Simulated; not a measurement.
# ZnO: response to strain

ZnO is deformed so: equal xy, yz and zx engineering shear strains of +3 %. What stress and forces result, by LAPW, PAW and all-electron datasets made for the crystal?

Computed with an electronic-structure code (DFT LDA, scalar-relativistic, unless a step's input says otherwise).

## 1. The system as given

It takes space group P6_3mc (No. 186, hexagonal). The conventional cell has a = 3.249 Å, b = 3.249 Å, c = 5.204 Å, α = 90.00°, β = 90.00°, γ = 120.00°. Zn (site symmetry 3m) is surrounded by 4 O at 1.97 to 1.99 Å. O (site symmetry 3m) has 4 Zn at 1.97 to 1.99 Å as nearest neighbours.

Coordinates:

```cif
data_structure
_symmetry_space_group_name_H-M 'P 1'
_symmetry_Int_Tables_number 1
_cell_length_a 3.2494
_cell_length_b 3.2494
_cell_length_c 5.2038
_cell_angle_alpha 90.000
_cell_angle_beta 90.000
_cell_angle_gamma 120.000
_cell_volume 47.58
loop_
_atom_site_label
_atom_site_type_symbol
_atom_site_fract_x
_atom_site_fract_y
_atom_site_fract_z
_atom_site_occupancy
Zn1 Zn 0.33333 0.66667 0.00000 1
Zn2 Zn 0.66667 0.33333 0.50000 1
O1 O 0.33333 0.66667 0.38210 1
O2 O 0.66667 0.33333 0.88210 1
```

Atoms are numbered in the order of the input: Zn1, Zn2, O3, O4.

## 2. The deformed structure

Space group P6_3mc before, P1 after.

## 3. LAPW, all electrons

Contents of input.yaml:

```yaml
crystal:
  lattice:
    - [3.2493987239, 0.0487409809, 0.0487409809]
    - [-1.5824884343, 2.7896913515, 0.0178404372]
    - [0.078057, 0.078057, 5.2038]
  atoms:
    - { symbol: Zn, position: [0.3333333333, 0.6666666667, 0.0] }
    - { symbol: Zn, position: [0.6666666667, 0.3333333333, 0.5] }
    - { symbol: O, position: [0.3333333333, 0.6666666667, 0.3821] }
    - { symbol: O, position: [0.6666666667, 0.3333333333, 0.8821] }
kpoints:
  mp_grid: { grid: [11, 11, 6] }
  band_path:
    path:
      - [0.0, 0.0, 0.0]
      - [0.0, -0.5, 0.0]
      - [0.0, 0.0, 0.5]
      - [0.0, 0.0, 0.0]
      - [-0.5, 0.0, 0.0]
      - [-0.5, 0.5, -0.5]
      - [0.0, 0.0, 0.0]
      - [-0.5, 0.0, -0.5]
      - [-0.5, 0.5, 0.0]
    npoints: 5
scf:
  occupations: { method: fermi_dirac, width: 0.02 }
hamiltonian:
  xc: lda
  pseudopotentials: { kind: all_electron, lapw: { basis_error: 0.0005 } }
output:
  forces: true
  stress: true
  eigenvalues: true
```

Launch:

```
dft run input.yaml --threads 1 --pin off --max-ram 6144MiB --backend cpu --events-out ev --progress --plain --runs-dir out
```

The program printed, cut to the lines that bear on the results:

```text
LAPW: plane waves up to 11.193 Å⁻¹, error target 5.0e-4 eV per atom; small_component_spin mean_spin; O in spheres of 0.873 Å, 8 of its electrons in bands, Dirac shells []; Zn in spheres of 1.071 Å, 20 of its electrons in bands, Dirac shells []
[...]
Pseudopotentials: kind: all_electron
Pseudopotential: Zn, LAPW, valence charge 20, Koelling and Harmon's equation, gaussian nucleus
Pseudopotential: O, LAPW, valence charge 8, Koelling and Harmon's equation, gaussian nucleus
Functional definition: SPW92
[...]
Crystal: 4 atoms, lattice volume = 47.552 Å³
Basis set: ecut = 477.35184600465743 eV, 1127 PW (Γ), exchange–correlation at level 2
Bands: 34, of which v1, the nominal top of the filled ones, is band 28 counted from 1 (27 counted from 0)
Symmetry: 1 space group operations
Space group: P1 (ITA 1), of the structure as read, at distance tolerance 3.6e-5 Å
k-points: 364 of 726 (time reversal used)
[...]
SCF iter   1: F=—  HF=-101677.122032 eV  |F-HF|=—  |Δ(HF+E_count)|=         —  Δρ=1.09e-1  dr2=6.94e0  ethr=1.24e-2  ⟨swp⟩=2.0  Hψ=79513  notcnv=0
[...]
the basis was enlarged: its passes take 316.0 KiB over the memory plan, 1 of 1 planned eigensolver slots
[...]
SCF iter  10: F=-101674.067275 eV  HF=-101674.067275 eV  |F-HF|=3.65e-8  |Δ(HF+E_count)|=   1.08e-6  Δρ=6.57e-6  dr2=2.36e-8  ethr=4.31e-10  ⟨swp⟩=3.0  Hψ=40972  notcnv=0
[...]
NSCF: frozen V_eff on 41 k-points
SCF converged after 10 iterations
Free energy (F): -101674.067275 eV
[...]
E sigma→0 (E₀):  -101674.067275 eV
Fermi energy:    9.031936 eV
[...]
--- Forces (eV/Å), atoms counted from 1 ---
  atom   1  Zn    -0.25735148    -0.08344718     0.06168526
  atom   2  Zn     0.06995578    -0.10063851     0.04164288
  atom   3  O     -0.09711275     0.10105954    -0.03846223
  atom   4  O      0.28450383     0.08302356    -0.06485980
[...]
--- Stress (GPa, compression-positive) ---
       -7.005596      -2.562659      -1.647219
       -2.562659      -7.057171      -1.639262
       -1.647219      -1.639262      -6.506328
  P = ⅓ Tr σ = -6.8564 GPa (-68.564 kbar)
--- Band table (eV; the first three rows and the last of 364) ---
[...]
```

It took 11 min on 1 thread of Arm Neoverse V1, shared host; peak memory 2 GiB.

Read from it: pressure -6.86 GPa; gap 0.70 eV, direct at Γ; largest force 0.303 eV/Å.

## 4. PAW on the default files

Contents of input.yaml:

```yaml
crystal:
  lattice:
    - [3.2493987239, 0.0487409809, 0.0487409809]
    - [-1.5824884343, 2.7896913515, 0.0178404372]
    - [0.078057, 0.078057, 5.2038]
  atoms:
    - { symbol: Zn, position: [0.3333333333, 0.6666666667, 0.0] }
    - { symbol: Zn, position: [0.6666666667, 0.3333333333, 0.5] }
    - { symbol: O, position: [0.3333333333, 0.6666666667, 0.3821] }
    - { symbol: O, position: [0.6666666667, 0.3333333333, 0.8821] }
kpoints:
  mp_grid: { grid: [11, 11, 6] }
scf:
  occupations: { method: fermi_dirac, width: 0.02 }
hamiltonian:
  xc: lda
  pseudopotentials: { kind: paw }
output:
  forces: true
  stress: true
  eigenvalues: true
  efg: { contact_densities: true }
```

Launch:

```
dft run input.yaml --threads 1 --pin off --max-ram 6144MiB --backend cpu --events-out ev --progress --plain --runs-dir out
```

The program printed:

```text
Engine: dft
Pseudopotentials: kind: paw
Pseudopotential: Zn, paw, valence charge 12, recommended cutoff 420 eV (normal)
Pseudopotential: O, paw, valence charge 6, recommended cutoff 420 eV (normal)
[... 1 set-up line as earlier in the session ...]
  exchange = slater_x
  correlation = pw_c
Crystal: 4 atoms, lattice volume = 47.552 Å³
Basis set: ecut = 420 eV, 947 PW (Γ)
Bands: 22, of which v1, the nominal top of the filled ones, is band 18 counted from 1 (17 counted from 0)
[... 2 set-up lines as earlier in the session ...]
k-points: 364 of 726 (time reversal used)
Non-local potential: Zn, projectors of the file, l = 0: 2, l = 1: 2, l = 2: 3, l = 3: 1
Non-local potential: O, projectors of the file, l = 0: 2, l = 1: 2, l = 2: 1
PAW form: soft (Blöchl's): semilocal exchange-correlation on the pseudo side does not see the compensation charge
PAW frozen core: Zn, regenerated for the run's functional, and the local potential with it (the file was generated under x = pbe(κ = 0.804, μ = 0.2195149727645171), c = pbe(β = 0.06672455060314922))
PAW frozen core: O, regenerated for the run's functional, and the local potential with it (the file was generated under x = pbe(κ = 0.804, μ = 0.2195149727645171), c = pbe(β = 0.06672455060314922))
PAW one-centre angular grid: Zn, 590 points (default); XC on 64 Gauss nodes
PAW one-centre angular grid: O, 110 points (default); XC on 64 Gauss nodes
Initial density: superposition of atomic densities (neutral atoms: chi_scale 0, normalization atom), corrected by the library's trained network
Initial wavefunctions: pseudopotential atomic-orbital guess
Functional: x = slater, c = lda
SCF iter   1: F=—  HF=-7603.899707 eV  |F-HF|=—  |Δ(HF+E_count)|=         —  Δρ=1.87e-2  dr2=1.43e-1  ethr=1.77e-3  ⟨swp⟩=6.0  Hψ=35227  notcnv=0
preconditioner: auto → Resta (q_TF=auto, 2.605 Å⁻¹)  ε∞=7.7  [insulator: Δε(μ)=0.505 eV  Ē_g=12.498 eV  σ=0.020 eV  W_gap=1.00  n_scr=22 (ndim 8)  ℏωp=32.3 eV  f_vac=0.036  D(μ)=0.00/eV (n_scr^D=0)  ε∞_Penn≈7.7]
SCF iter   2: F=—  HF=-7603.863220 eV  |F-HF|=—  |Δ(HF+E_count)|=   3.65e-2  Δρ=3.88e-3  dr2=2.68e-3  ethr=3.97e-4  ⟨swp⟩=3.0  Hψ=18928  notcnv=0
SCF iter   3: F=—  HF=-7603.862480 eV  |F-HF|=—  |Δ(HF+E_count)|=   7.40e-4  Δρ=2.08e-3  dr2=1.18e-3  ethr=7.43e-6  ⟨swp⟩=2.0  Hψ=9419  notcnv=0
SCF iter   4: F=—  HF=-7603.862107 eV  |F-HF|=—  |Δ(HF+E_count)|=   3.73e-4  Δρ=4.60e-4  dr2=5.62e-5  ethr=3.27e-6  ⟨swp⟩=2.0  Hψ=14562  notcnv=0
SCF iter   5: F=—  HF=-7603.862087 eV  |F-HF|=—  |Δ(HF+E_count)|=   1.98e-5  Δρ=1.58e-4  dr2=1.11e-5  ethr=1.56e-7  ⟨swp⟩=2.0  Hψ=13832  notcnv=0
SCF iter   6: F=—  HF=-7603.862090 eV  |F-HF|=—  |Δ(HF+E_count)|=   2.91e-6  Δρ=3.24e-5  dr2=5.70e-7  ethr=3.08e-8  ⟨swp⟩=2.6  Hψ=14231  notcnv=0
SCF iter   7: F=-7603.862090 eV  HF=-7603.862090 eV  |F-HF|=3.87e-9  |Δ(HF+E_count)|=   1.64e-7  Δρ=1.07e-5  dr2=5.72e-8  ethr=2.78e-10  ⟨swp⟩=4.0  Hψ=28831  notcnv=0
SCF 1 converged in 7 iterations: F = -7603.862090 eV  dr2 = 5.72e-8
SCF converged after 7 iterations
Free energy (F): -7603.862090 eV
Harris-Foulkes:  -7603.862090 eV  (|F-HF|=3.87e-9)
Internal energy: -7603.862090 eV  (E = F + TS)
E sigma→0 (E₀):  -7603.862090 eV
Fermi energy:    7.173570 eV
--- Per-component energies (eV) ---
  E_band       = 49.031186
  E_kinetic    = 609.352029
  E_local      = -4006.639617  (includes V_loc(G=0)·N_el)
  E_nonlocal   = 1343.897729
  E_hartree    = 1638.003539
  E_xc         = -413.466309
  E_vxc        = -290.362637  (∫ρ·V_xc dr)
  E_paw        = -3814.849875  (= ΣΔE_a)
  E_vpaw       = -883.239083  (= ΣTr[D̂ρ^β])
  E_aug_tail   = 0.004279  (compensation charges beyond the density's cutoff)
  E_ewald      = -2963.471990
  E_core_change = 3.308126  (= ΣΔE_core)
  E_smearing   = -0.000000  (= −TS)
  E_closure    = -0.000000  (closes the sum)
  Σ components = -7603.862090   (vs F -7603.862090, Δ=0.00e0)
--- Forces (eV/Å), atoms counted from 1 ---
  atom   1  Zn    -0.25398389    -0.08214847     0.06045274
  atom   2  Zn     0.06932153    -0.09920685     0.04051737
  atom   3  O     -0.09658687     0.09961964    -0.03747373
  atom   4  O      0.28124904     0.08173714    -0.06355636
  max |Σ_I F_I| component: 6.00e-5 eV/Å
--- Stress (GPa, compression-positive) ---
       -7.037929      -2.555306      -1.643649
       -2.555306      -7.089368      -1.636172
       -1.643649      -1.636172      -6.513251
  P = ⅓ Tr σ = -6.8802 GPa (-68.802 kbar)
--- PAW observables at the nuclei: V_zz in 10²¹ V/m², potentials from the cell's mean, atoms counted from 1 ---
  atom   1  Zn V_zz =    -1.703275   η = 0.5225   by run symmetry: allowed
            electrostatic potential = -3944.766192 V   contact ρ = 165728.926036 e/Å³
  atom   2  Zn V_zz =    -1.322377   η = 0.5390   by run symmetry: allowed
            electrostatic potential = -3944.763510 V   contact ρ = 165728.865479 e/Å³
  atom   3  O  V_zz =    +0.953986   η = 0.5109   by run symmetry: allowed
            electrostatic potential = -623.243462 V   contact ρ = 2124.668930 e/Å³
  atom   4  O  V_zz =    +0.647986   η = 0.7215   by run symmetry: allowed
            electrostatic potential = -623.242285 V   contact ρ = 2124.661953 e/Å³
--- Band table (eV; the first three rows and the last of 364) ---
  k-point 0: bands = ["-11.0256", "-10.2466", "0.9828", "0.9976", "1.0814", "1.1158", "1.1753", "1.2001", "2.1638", "2.1767", "2.3844", "2.3866", "2.6894", "5.9519", "6.0317", "6.6432", "6.7814", "6.8270", "7.5134", "11.8454", "14.8793", "19.2162"]
  k-point 1: bands = ["-10.9764", "-10.3018", "0.9645", "0.9904", "1.0154", "1.0435", "1.1595", "1.1809", "2.1837", "2.1955", "2.3760", "2.3788", "3.0081", "6.0036", "6.0819", "6.1221", "6.6893", "6.7752", "8.1677", "11.6267", "15.0769", "19.1886"]
  k-point 2: bands = ["-10.8398", "-10.4505", "0.8324", "0.9009", "1.0217", "1.0237", "1.1187", "1.1371", "2.2344", "2.2435", "2.3490", "2.3528", "3.7072", "5.3257", "6.1507", "6.2333", "6.5466", "6.6329", "9.1627", "11.0254", "15.6752", "18.1011"]
  k-point 363: bands = ["-10.3451", "-10.0879", "0.7346", "0.9082", "1.2538", "1.5033", "1.6811", "1.6989", "2.1816", "2.2992", "2.4226", "2.5775", "2.8540", "3.5126", "4.1860", "4.6569", "5.6344", "5.8727", "11.9974", "13.8235", "14.5693", "15.3481"]
```

Wall time 33 s (1 thread of Arm Neoverse V1, shared host); peak memory 0.63 GiB.

Result: pressure -6.88 GPa; gap on the k mesh 0.69 eV; largest force 0.300 eV/Å; Vzz Zn1 -1.70 (η = 0.52), Zn2 -1.32 (η = 0.54), O3 0.95 (η = 0.51), O4 0.65 (η = 0.72) (10²¹ V/m²).

## 5. Datasets made for this crystal

Changes to input.yaml since step 4:

```diff
@@ -16,3 +16,3 @@
   xc: lda
-  pseudopotentials: { kind: paw }
+  pseudopotentials: { kind: all_electron, datasets: crystal }
 output:
```

Launch:

```
dft run input.yaml --threads 1 --pin off --max-ram 6144MiB --backend cpu --events-out ev --progress --plain --runs-dir out
```

The program printed:

```text
hamiltonian.pseudopotentials.datasets: crystal makes datasets for this crystal and solves the spheres of its atoms anew in each pass: cutoff 480.0 eV, the density's 1920.0 eV; for an error of 0.50 meV an atom under PBE, 2.0 meV for the cell; an energy difference from a run of another recipe may be off by several times the error for the cell, under r2SCAN by more, where some 0.1 meV an atom stays at smaller errors; O in spheres of 0.889 Å, 6 of its electrons in bands; Zn in spheres of 1.048 Å, 12 of its electrons in bands, 8 on its site; only band paths and densities of states list, in semicore columns, the levels of the semicore shells that are solved separately: 3s of Zn, 3p of Zn
[... 2 set-up lines as earlier in the session ...]
Pseudopotential: Zn, paw, valence charge 20, recommended cutoff 480 eV (normal), Koelling and Harmon's equation, gaussian nucleus
Pseudopotential: O, paw, valence charge 6, recommended cutoff 480 eV (normal), Koelling and Harmon's equation, gaussian nucleus
[... 3 set-up lines as earlier in the session ...]
Crystal: 4 atoms, lattice volume = 47.552 Å³
Basis set: ecut = 480 eV, 1131 PW (Γ)
Bands: 22, of which v1, the nominal top of the filled ones, is band 18 counted from 1 (17 counted from 0)
[... 2 set-up lines as earlier in the session ...]
k-points: 364 of 726 (time reversal used)
Non-local potential: Zn, projectors of the file, l = 0: 1, l = 1: 1, l = 2: 2
Non-local potential: O, projectors of the file, l = 0: 1, l = 1: 2
[... 1 set-up line as earlier in the session ...]
PAW one-centre angular grid: Zn, 590 points (default); XC on its mesh's 1833 points in the sphere
PAW one-centre angular grid: O, 110 points (default); XC on its mesh's 1905 points in the sphere
Initial density: superposition of atomic densities (neutral atoms: chi_scale 0, normalization atom)
[... 2 set-up lines as earlier in the session ...]
iter 1 solved again at ethr=2.75e-2 eV; its pass at ethr=1.00e-1 eV (dr2=9.90e0 eV) is discarded
SCF iter   1: F=—  HF=-101676.858949 eV  |F-HF|=—  |Δ(HF+E_count)|=         —  Δρ=1.40e-1  dr2=1.00e1  ethr=2.75e-2  ⟨swp⟩=2.0  Hψ=41190  notcnv=0
preconditioner: auto → Resta (q_TF=auto, 2.605 Å⁻¹)  ε∞=7.8  [insulator: Δε(μ)=1.468 eV  Ē_g=12.434 eV  σ=0.020 eV  W_gap=1.00  n_scr=22 (ndim 8)  ℏωp=32.3 eV  f_vac=0.000  D(μ)=0.00/eV (n_scr^D=0)  ε∞_Penn≈7.8]
iter 2 solved again at ethr=1.35e-3 eV; its pass at ethr=2.75e-2 eV (dr2=4.85e-1 eV) is discarded
SCF iter   2: F=—  HF=-101674.278746 eV  |F-HF|=—  |Δ(HF+E_count)|=    2.58e0  Δρ=4.47e-2  dr2=4.82e-1  ethr=1.35e-3  ⟨swp⟩=2.3  Hψ=35294  notcnv=0  defer=28
SCF iter   3: F=—  HF=-101674.127760 eV  |F-HF|=—  |Δ(HF+E_count)|=   1.51e-1  Δρ=2.43e-2  dr2=2.01e-1  ethr=1.34e-3  ⟨swp⟩=2.0  Hψ=16033  notcnv=0  defer=12
SCF iter   4: F=—  HF=-101674.093044 eV  |F-HF|=—  |Δ(HF+E_count)|=   3.47e-2  Δρ=1.24e-2  dr2=4.00e-2  ethr=5.58e-4  ⟨swp⟩=3.1  Hψ=24789  notcnv=0  defer=7
SCF iter   5: F=—  HF=-101674.065849 eV  |F-HF|=—  |Δ(HF+E_count)|=   2.72e-2  Δρ=3.01e-3  dr2=3.27e-3  ethr=1.11e-4  ⟨swp⟩=3.0  Hψ=22232  notcnv=0
SCF iter   6: F=—  HF=-101674.067760 eV  |F-HF|=—  |Δ(HF+E_count)|=   1.91e-3  Δρ=6.09e-4  dr2=2.02e-4  ethr=9.08e-6  ⟨swp⟩=2.0  Hψ=19660  notcnv=0  defer=4
SCF iter   7: F=—  HF=-101674.067784 eV  |F-HF|=—  |Δ(HF+E_count)|=   2.39e-5  Δρ=2.93e-4  dr2=3.73e-5  ethr=5.61e-7  ⟨swp⟩=2.0  Hψ=14564  notcnv=0
SCF iter   8: F=—  HF=-101674.067796 eV  |F-HF|=—  |Δ(HF+E_count)|=   1.25e-5  Δρ=7.22e-5  dr2=1.87e-6  ethr=1.04e-7  ⟨swp⟩=3.0  Hψ=15926  notcnv=0
SCF iter   9: F=—  HF=-101674.067796 eV  |F-HF|=—  |Δ(HF+E_count)|=   1.88e-9  Δρ=3.71e-5  dr2=4.74e-7  ethr=5.20e-9  ⟨swp⟩=3.0  Hψ=20759  notcnv=0
SCF iter  10: F=-101674.067796 eV  HF=-101674.067796 eV  |F-HF|=6.43e-8  |Δ(HF+E_count)|=   1.72e-7  Δρ=1.31e-5  dr2=6.20e-8  ethr=1.32e-9  ⟨swp⟩=3.0  Hψ=20375  notcnv=0
SCF 1 converged in 10 iterations: F = -101674.067799 eV  dr2 = 6.20e-8
  Residual-converged pass: ⟨swp⟩=2.4  Hψ=14870  notcnv=0  max |occ|·‖R‖ = 6.7e-6 eV (tolerance 6.7e-6 eV)  dr2=6.24e-8  dr2_onsite=7.10e-8  max |Δocc| = 3.2e-13
SCF converged after 10 iterations
Free energy (F): -101674.067799 eV
Harris-Foulkes:  -101674.067799 eV  (|F-HF|=6.43e-8)
Internal energy: -101674.067799 eV  (E = F + TS)
E sigma→0 (E₀):  -101674.067799 eV
Past the cutoff: the bands carry plane waves up to 1.75 times it, of which those up to 1.5 times it add -0.000132 eV an atom, each by itself; the spheres take 0.000265 eV an atom off the energy for waves past 1.75 times it
By the cutoff:   a pressure is off by up to 0.009 GPa (1.2 times the spheres' own share and the shells' term, over an atom's volume, and 0.004 GPa: a bound that held against runs at twice the plane waves)
Past the cutoffs: a stress includes 0.0020 GPa for waves and charges beyond them, in addition to the slope of what the spheres take
In the spheres:  the bands' charges fall short by 8.1e-7 e at most (sound up to 1e-3), those of shells solved beside the bands by 8.0e-8 e (sound up to 5e-4)
Fermi energy:    9.031882 eV
--- Per-component energies (eV) ---
  The terms above E_closure are by the made datasets' own strengths, without shells solved beside the bands.
--- Forces (eV/Å), atoms counted from 1 ---
  atom   1  Zn    -0.25739999    -0.08345591     0.06167843
  atom   2  Zn     0.06997087    -0.10065285     0.04164848
  atom   3  O     -0.09712448     0.10107313    -0.03847098
  atom   4  O      0.28454961     0.08303269    -0.06485214
  max |Σ_I F_I| component: 3.99e-6 eV/Å
--- Stress (GPa, compression-positive) ---
       -7.005493      -2.562603      -1.647184
       -2.562603      -7.057057      -1.639162
       -1.647184      -1.639162      -6.506725
  P = ⅓ Tr σ = -6.8564 GPa (-68.564 kbar)
  It holds what live shells' own plane waves past their cutoff add
--- PAW observables at the nuclei: V_zz in 10²¹ V/m², potentials from the cell's mean, atoms counted from 1 ---
  atom   1  Zn V_zz =    -1.680275   η = 0.5284   by run symmetry: allowed
            electrostatic potential = -3941.123235 V   contact ρ = 165797.367117 e/Å³
  atom   2  Zn V_zz =    -1.301179   η = 0.5264   by run symmetry: allowed
            electrostatic potential = -3941.122032 V   contact ρ = 165797.308771 e/Å³
  atom   3  O  V_zz =    +0.939506   η = 0.5050   by run symmetry: allowed
            electrostatic potential = -621.245488 V   contact ρ = 2125.181464 e/Å³
  atom   4  O  V_zz =    +0.642473   η = 0.7075   by run symmetry: allowed
            electrostatic potential = -621.245343 V   contact ρ = 2125.175340 e/Å³
--- Band table (eV; the first three rows and the last of 364) ---
  k-point 0: bands = ["-9.1625", "-8.3847", "2.8299", "2.8437", "2.9277", "2.9754", "3.0215", "3.0458", "4.0052", "4.0189", "4.2259", "4.2285", "4.5326", "7.8064", "7.8863", "8.4978", "8.6348", "8.6795", "9.3773", "13.7058"]
  k-point 1: bands = ["-9.1133", "-8.4398", "2.8156", "2.8395", "2.8654", "2.8899", "3.0058", "3.0267", "4.0251", "4.0377", "4.2174", "4.2207", "4.8539", "7.8582", "7.9365", "7.9769", "8.5429", "8.6279", "10.0309", "13.4882"]
  k-point 2: bands = ["-8.9768", "-8.5880", "2.6860", "2.7492", "2.8682", "2.8699", "2.9649", "2.9829", "4.0758", "4.0855", "4.1904", "4.1947", "5.5560", "7.1785", "8.0052", "8.0872", "8.4006", "8.4861", "11.0265", "12.8888"]
  k-point 363: bands = ["-8.4826", "-8.2257", "2.5863", "2.7615", "3.1003", "3.3520", "3.5278", "3.5448", "4.0238", "4.1409", "4.2649", "4.4201", "4.7018", "5.3629", "6.0405", "6.5130", "7.4891", "7.7269", "13.8604", "15.6834"]
```

Wall time 3.3 min (1 thread of Arm Neoverse V1, shared host); peak memory 2.8 GiB.

Result: pressure -6.86 GPa; gap on the k mesh 0.70 eV; largest force 0.303 eV/Å; Vzz Zn1 -1.68 (η = 0.53), Zn2 -1.30 (η = 0.53), O3 0.94 (η = 0.50), O4 0.64 (η = 0.71) (10²¹ V/m²).

## 6. Side by side

Stress (GPa, compression positive):

| method | xx | yy | zz | yz | xz | xy |
| --- | --- | --- | --- | --- | --- | --- |
| LAPW | -7.01 | -7.06 | -6.51 | -1.64 | -1.65 | -2.56 |
| PAW | -7.04 | -7.09 | -6.51 | -1.64 | -1.64 | -2.56 |
| crystal datasets | -7.01 | -7.06 | -6.51 | -1.64 | -1.65 | -2.56 |

Forces (eV/Å):

| atom | LAPW x | LAPW y | LAPW z | PAW x | PAW y | PAW z | crystal datasets x | crystal datasets y | crystal datasets z |
| --- | --- | --- | --- | --- | --- | --- | --- | --- | --- |
| Zn1 | -0.257 | -0.083 | 0.062 | -0.254 | -0.082 | 0.060 | -0.257 | -0.083 | 0.062 |
| Zn2 | 0.070 | -0.101 | 0.042 | 0.069 | -0.099 | 0.041 | 0.070 | -0.101 | 0.042 |
| O3 | -0.097 | 0.101 | -0.038 | -0.097 | 0.100 | -0.037 | -0.097 | 0.101 | -0.038 |
| O4 | 0.285 | 0.083 | -0.065 | 0.281 | 0.082 | -0.064 | 0.285 | 0.083 | -0.065 |

| method | pressure (GPa) | gap on the k mesh (eV) | largest force (eV/Å) | Vzz Zn1 (10²¹ V/m²) | Vzz Zn2 (10²¹ V/m²) | Vzz O3 (10²¹ V/m²) | SCF cycles, all passes |
| --- | --- | --- | --- | --- | --- | --- | --- |
| LAPW | -6.86 | 0.70 | 0.303 | – | – | – | 10 |
| PAW | -6.88 | 0.69 | 0.300 | -1.70 | -1.32 | 0.95 | 7 |
| crystal datasets | -6.86 | 0.70 | 0.303 | -1.68 | -1.30 | 0.94 | 10 |

## 7. Results

| quantity | value |
| --- | --- |
| pressure | LAPW -6.86, PAW -6.88, crystal datasets -6.86 GPa |
| largest shear or deviatoric stress (LAPW) | 2.56 GPa |

In words: The largest part of the stress beyond the pressure is 2.56 GPa in size, in the xy component; the atoms are carried along and not relaxed. No run of the undeformed cell stands beside it, so the pressure holds what the given cell had before the change. PAW: stress within 0.03 GPa of LAPW, forces within 3 meV/Å. Crystal datasets: stress within 0.01 GPa of LAPW, forces within 1 meV/Å.
